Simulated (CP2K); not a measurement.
Crystal: GaP.

```
CELL_PARAMETERS angstrom
3.84172 0.00000 0.00000
-1.92086 3.32703 0.00000
0.00000 0.00000 6.33293
ATOMIC_POSITIONS crystal
Ga 0.33333 0.66667 0.00005
Ga 0.66667 0.33333 0.50005
P 0.33333 0.66667 0.37395
P 0.66667 0.33333 0.87395
```

Measurements of this composition are mostly on another form, of space group No. 216.

Base run:

- Program: CP2K 2026.2
- Functional: OLYP
- Potentials or basis: POTENTIAL_UZH Ga GTH-PBE-q13, P GTH-PBE-q5; TZVP-MOLOPT-PBE-GTH basis
- Density cutoff: 9184 eV
- k mesh: 8 × 8 × 4
- Occupations: fermi-dirac, width 0.05 eV
- Spin: no spin polarisation

Its results: band gap on the k mesh 1.56 eV, direct; pressure 3.0 GPa; largest force 0.012 eV/Å.

Task: The run is repeated on the same cell with these changes: functional from OLYP to PBE. What comes out?

Result: Band gap on the k mesh 1.37 eV, direct; pressure 2.9 GPa; largest force 0.009 eV/Å.

Caveats: the basis of atomic orbitals isn't converged, which shifts pressures, moduli and gaps; the potentials were made for another functional, which shifts forces and pressure (some runs).

A k mesh can miss the band edges.

Wall time of the runs with 4 atoms in the input: PBE single point, 83 s; OLYP single point, 1.7 min. They ran on one thread of Arm Neoverse V2. Launch command: `OMP_NUM_THREADS=1 cp2k.psmp -i gap_scf.inp -o gap_scf.out`. This isn't a like-for-like benchmark. The hosts were shared with other jobs, which can slow a run.
